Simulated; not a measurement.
# Point defect: Li interstitial in WSe2

Method: DFT PBE+D3(BJ), scalar-relativistic, plane waves, PAW. (420 eV cutoff, 2×2×2 k-mesh, shifted by half a step, Gaussian smearing of 0.01 eV, collinear spin in charge 0 alone)

Host crystal, relaxed:

```
W Se
1.0
     3.27901    0.00000    0.00000
    -1.63951    2.83971    0.00000
     0.00000    0.00000    7.00562
W Se
1 2
Cartesian
  0.0000 0.0000 0.0000
  0.0000 1.8931 1.6853
  0.0000 1.8931 5.3204
```

Supercell of 36 atoms, rows in host cell vectors: 0 2 1; -2 -2 1; 2 0 1. Atoms relax at the host's cell from a start displaced at random by 0.06 Å near the defect, so other minima may exist. The cell is small, so energies carry finite-size errors of tenths of an eV. The host's Kohn–Sham gap is 1.25 eV.

Spin-orbit coupling is left out, which matters for the bands and energies of heavy elements. Starting moments were lost in some runs.

Defect: Li interstitial at (0.000, 0.000, 0.500) of the host cell, charge +1.

(1) Give the relaxed supercell.

Results:

(1)
```
W Se Li
1.0
    -3.27901    5.67941    7.00562
    -3.27901   -5.67941    7.00562
     6.55802    0.00000    7.00562
W Se Li
12 24 1
Direct
  0.50150 0.49970 0.99945
  0.83277 0.33372 0.83355
  0.16550 0.66639 0.16846
  0.33390 0.33312 0.33358
  0.66713 0.66638 0.66686
  0.33451 0.83310 0.83245
  0.66715 0.16804 0.16520
  0.99974 0.50077 0.50013
  0.00036 0.99962 0.00006
  0.50044 0.99903 0.50117
  0.83381 0.83205 0.33419
  0.16876 0.16477 0.66681
  0.41378 0.57949 0.24701
  0.74749 0.41436 0.08029
  0.08055 0.74677 0.41479
  0.24733 0.41305 0.57991
  0.58123 0.74666 0.91346
  0.24875 0.91072 0.07986
  0.58026 0.24660 0.41350
  0.91372 0.58047 0.74709
  0.91144 0.07944 0.24845
  0.41509 0.07985 0.74716
  0.74737 0.91302 0.58093
  0.08018 0.24800 0.91114
  0.58686 0.75229 0.42023
  0.91914 0.58605 0.25338
  0.25368 0.91843 0.58646
  0.42052 0.58613 0.75271
  0.75398 0.91974 0.08663
  0.42288 0.08472 0.25376
  0.75301 0.41977 0.58661
  0.08695 0.75325 0.92017
  0.08546 0.25336 0.42254
  0.58676 0.25296 0.91887
  0.92047 0.08619 0.75371
  0.25412 0.42209 0.08516
  0.16716 0.16648 0.16692
```
Around the defect: 6 Se at 2.65 Å. The run ended with a moment of 0.00 μB (no spin polarisation).

This form isn't the usual stable structure of the compound.

Wall-clock times, where recorded: PBE+D3(BJ) single point (36 atoms), 14 s on 4 threads of Intel Xeon 6975P-C (Granite Rapids); PBE+D3(BJ) relaxation (2 runs, 37 atoms), 5.1 to 16 min each on 4 threads of Arm Neoverse V1. Launch command: `dft run input.yaml --threads 4 --pin off --max-ram 10240MiB --backend cpu --events-out ev --progress --plain --runs-dir out`. The times give a sense of scale, and aren't a controlled comparison. The machines were shared, and the program was a development build.
